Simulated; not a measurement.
# GeS₂ (P4_2/nmc), an elastic constant from a strain scan

Computed with DFT PBEsol, scalar-relativistic, plane waves, PAW. The runs took a 420 eV cutoff, a Γ-centred 8×8×4 mesh and Gaussian smearing (0.05 eV). No spin polarisation. Energies are free energies at this smearing, counted from the undisturbed cell; pressure is positive in compression.

The starting cell (relaxed at this level; this form isn't the usual structure):

```xyz
6
Lattice="3.4706 0.0000 0.0000 0.0000 3.4706 0.0000 0.0000 0.0000 11.0701" Properties=species:S:1:pos:R:3 pbc="T T T"
Ge    0.0000    0.0000    5.5351
Ge    1.7353    1.7353    0.0000
S     0.0000    1.7353    9.6498
S     0.0000    1.7353    4.1147
S     1.7353    0.0000    6.9554
S     1.7353    0.0000    1.4203
```

The cell holds layers and no dispersion correction was added, so their binding is poorly described.

The cell is strained by ε times the Voigt pattern (1, 1, 0, 0, 0, 0) (xx, yy, zz, yz, xz, xy; engineering shear) with fractional coordinates fixed. The cell holds 6 atoms in V0 = 133.34 Å³. The stress column is τ = (1/V0) dE/dε, got from the stress tensor σ (compression positive) at each point as −det(1 + εP) σ : P(1 + εP)⁻¹, with P the pattern as a tensor.

| ε | ΔE (meV/atom) | τ (GPa) |
| --- | --- | --- |
| -0.0600 | 96.082 | -24.995 |
| -0.0450 | 51.872 | -17.641 |
| -0.0300 | 22.134 | -11.071 |
| -0.0150 | 5.313 | -5.212 |
| 0.0000 | 0.000 | 0.003 |
| 0.0150 | 4.922 | 4.635 |
| 0.0300 | 18.922 | 8.738 |
| 0.0450 | 40.951 | 12.362 |
| 0.0525 | 54.678 | 14.009 |
| 0.0600 | ? | ? |

Question: Which combination of elastic constants does this scan measure, and how large is it?

Answer: For small ε, τ = τ0 + Kε with K = pᵀCp, which for this pattern is C11 + C22 + 2 C12 in the Cartesian frame shown. The parabola through τ at ε = -0.0150, 0 and 0.0150 has slope K = 328 GPa at zero. The energies per cell, E = NΔE, of the same two points give K = 2[E(ε₊)/ε₊ − E(ε₋)/ε₋]/[(ε₊ − ε₋)V0] = 328 GPa, in agreement. These are clamped-ion values.

Question: Predict the withheld row at ε = 0.0600 from the harmonic law, and compare.

Answer: ΔE = V0(τ0 ε + Kε²/2)/N = 81.972 meV/atom and τ = 19.70 GPa. The calculation gives 70.064 meV/atom and 15.55 GPa: the energy lies 15 % below the harmonic value, as bonds soften when stretched.

Forces appear on the atoms along this scan, and letting them relax would lower the energy and soften the response.

Cost: 10 runs of about 1.7 core-minutes in all, on Arm Neoverse V2 (shared hosts).